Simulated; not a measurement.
A sound run on Lu (R-3m), total moment held at 1.8 μB (DFT, PBE, PAW with the program's default frozen-core files, scalar-relativistic):

```yaml
crystal:
  lattice:
    - [1.7407333994, 1.0050128967, 8.4851473122]
    - [-1.7407333994, 1.0050128967, 8.4851473122]
    - [0.0, -2.0100257934, 8.4851473122]
  atoms:
    - { symbol: Lu, position: [0.0, 0.0, 0.0], spin: 0.6 }
    - { symbol: Lu, position: [0.77830861, 0.77830861, 0.77830861], spin: 0.6 }
    - { symbol: Lu, position: [0.22169139, 0.22169139, 0.22169139], spin: 0.6 }
magnetization:
  spin_polarized: true
  initial_magnetization: 1.8
  spin_locking: { lock_magnetization: hard }
kpoints:
  mp_grid: { grid: [10, 10, 10] }
scf:
  occupations: { method: fermi_dirac, width: 0.05 }
  lower_state_search: "off"
hamiltonian:
  xc: pbe
  pseudopotentials: { kind: paw }
output:
  forces: true
  stress: true
  eigenvalues: true
  write_density: true
  write_potential: true
  elf: true
  volumetric_format: npy
```

It converged in 11 iterations. Site moments (μB): Lu1 0.33, Lu2 0.34, Lu3 0.34. Cell moment 1.80 μB. Pressure -0.25 GPa.

The input is then changed, output keys apart:

```diff
-  mp_grid: { grid: [10, 10, 10] }
+  mp_grid: { grid: [10, 10, 10], shift: [0.5, 0.5, 0.5] }
```

**Question.** What happens?

**Answer.** The calculation finished and met its thresholds. Free energy -44197.1702 eV against -44197.1702 eV, cell moment 1.80 μB, pressure -0.25 GPa. The change did no harm here: the energy is that of the sound run to 1 meV per atom.
```
Warning: output.stress: scf.convergence.dr2_threshold = 1e-7 eV (the SCF's general default) is looser than the 3e-10 eV advised for a printed stress (1e-10 eV for each atom of the cell: 3). What an SCF threshold leaves in a stress goes as its square root, and in the free energy as the threshold itself, and one threshold admits the most on a small cell: of the crystals measured, under no hybrid fun …
basis.fft_grid_basis auto: the FFT boxes are laid along the combinations [[1, 0, -1], [0, 1, -1], [0, 0, 1]] of the cell's own vectors, 3.481, 3.481 and 8.720 Å long. The dense box has 24×24×60 points. Along the cell's own vectors, as sized, it would have 60×60×60, 6.25 times as many. Of the 12 symmetry operations that the crystal satisfies within crystal.symmetry.tolerance (time reversal apart; o …
Engine: dft
Pseudopotentials: kind: paw
Pseudopotential: Lu, paw, valence charge 25, recommended cutoff 420 eV (normal), Lu.paw
Functional definition: PBE
  parameter kappa = 0.804
  parameter beta = 0.06672455060314922
  exchange = pbe_x(kappa = kappa, mu = beta*pi^2/3)
  correlation = pbe_c(beta = beta)
Crystal: 3 atoms, lattice volume = 89.067 Å³
Basis set: ecut = 420 eV, 1733 PW (Γ), FFT grids on a1−a3, a2−a3, a3, exchange–correlation on 48×48×120 points (8 copies of the dense FFT grid, shifted against one another)
[...]
  atom   3  Lu    -0.00000000    -0.00000000    -0.00936088
  max |Σ_I F_I| component: 3.04e-18 eV/Å
--- Stress (GPa, compression-positive) ---
       -0.029254       0.000000       0.000000
        0.000000      -0.029254       0.000000
        0.000000       0.000000      -0.698573
  P = ⅓ Tr σ = -0.2524 GPa (-2.524 kbar)
--- Band table (eV; the first three rows and the last of 220) ---
  k-point 0 ↑: bands = ["-42.8272", "-42.8082", "-42.8018", "-13.6786", "-13.6347", "-13.3553", "-13.3553", "-13.3410", "-13.3410", "-13.2984", "-13.2974", "-13.2974", "7.1985", "8.3948", "8.4018", "8.4054", "8.4325", "8.4374", "8.4374", "8.4484", "8.4484", "8.4520", "8.4578", "8.4578", "8.4618", "8.4807", "8.4807", "8.4975", "8.4975", "8.5089", "8.5089", "8.5133", "8.5151", "8.5266", "9.4686", "9 …
  k-point 1 ↑: bands = ["-42.8248", "-42.8072", "-42.8001", "-13.6825", "-13.6183", "-13.3885", "-13.3653", "-13.3644", "-13.3508", "-13.3367", "-13.3036", "-13.3028", "7.4502", "8.3993", "8.4062", "8.4117", "8.4347", "8.4368", "8.4395", "8.4464", "8.4479", "8.4510", "8.4591", "8.4631", "8.4660", "8.4739", "8.4808", "8.4943", "8.4954", "8.5046", "8.5051", "8.5070", "8.5108", "8.5196", "9.5672", "1 …
  k-point 2 ↑: bands = ["-42.8187", "-42.8039", "-42.7963", "-13.6707", "-13.6150", "-13.4683", "-13.4376", "-13.4140", "-13.3888", "-13.3747", "-13.3201", "-13.3178", "8.1393", "8.4093", "8.4199", "8.4257", "8.4368", "8.4416", "8.4420", "8.4446", "8.4497", "8.4537", "8.4637", "8.4666", "8.4704", "8.4739", "8.4788", "8.4862", "8.4879", "8.4891", "8.4942", "8.4967", "8.5005", "8.5132", "10.0227", " …
  k-point 109 ↓: bands = ["-42.7224", "-42.7179", "-42.7003", "-13.6210", "-13.3173", "-13.3019", "-13.2641", "-13.2427", "-13.2067", "-13.2006", "-13.1962", "-13.1852", "8.4415", "8.4462", "8.4565", "8.4643", "8.4671", "8.4684", "8.4718", "8.4760", "8.4776", "8.4811", "8.4848", "8.5042", "8.5081", "8.5085", "8.5168", "8.5202", "8.5304", "8.5349", "8.5377", "8.5386", "8.5478", "8.6423", "8.7367",  …
```

Run times: of two timed runs behind this (inputs of 3 atoms), the shorter took 17 s of wall time and the longer 26 s, on 2 threads of Intel Xeon 6975P-C (Granite Rapids). Launch command: `dft run input.yaml --threads 2 --pin off --max-ram 6144MiB --backend cpu --events-out ev --progress --plain --runs-dir out`. The hosts were shared, and the program was a development build.
